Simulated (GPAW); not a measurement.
# TiPd in GPAW: the effect of target pressure

The system is TiPd.

```
Pd Ti
1.0
     2.81471    0.00000    0.00000
     0.00000    2.81471    0.00000
     0.00000    0.00000    3.86576
Pd Ti
1 1
Direct
  0.50000 0.50000 0.50000
  0.00000 0.00000 0.00000
```

The cell comes from a database or a generator and needn't be the stable form of this composition.

Alike in all runs:

- Program: GPAW 26.7.0
- Task: relaxation of cell and atoms
- Functional: PBEsol
- Potentials or basis: PAW data sets generated in the run's folder for this functional
- Cutoff: 600 eV
- Basis: pw
- k mesh: 8 × 8 × 6
- Occupations: fermi-dirac, width 0.05 eV
- Spin: no spin polarisation

Each run relaxes the cell or the atoms first.

```csv
target pressure,target pressure,relaxed volume (Å³/atom)
0 GPa,-,14.99
2 GPa,2 GPa,14.81
5 GPa,5 GPa,14.58
10 GPa,10 GPa,14.24
20 GPa,20 GPa,?
30 GPa,30 GPa,13.17
```

Question: What does the run with target pressure 20 GPa give?

Answer: Relaxed volume 13.65 Å³/atom.

Worked out: In Murnaghan's law V^(-B') rises as a straight line in P. The other rows fit best with B' = 4.3, V0 = 14.98 Å³/atom and B0 = 174 GPa, which gives 13.65 Å³/atom at 20 GPa, against the run's 13.65.

Caveats: the real-space grid changes only in steps as the cell moves.

Timing: 6 timed runs behind this (PBEsol cell relaxation; inputs of 2 atoms) took 2 to 3.5 min of wall time each (median 2.7 min), on one thread of Intel Xeon Platinum 8259CL (Skylake/Cascade Lake). The hosts were shared, so the times are rough.
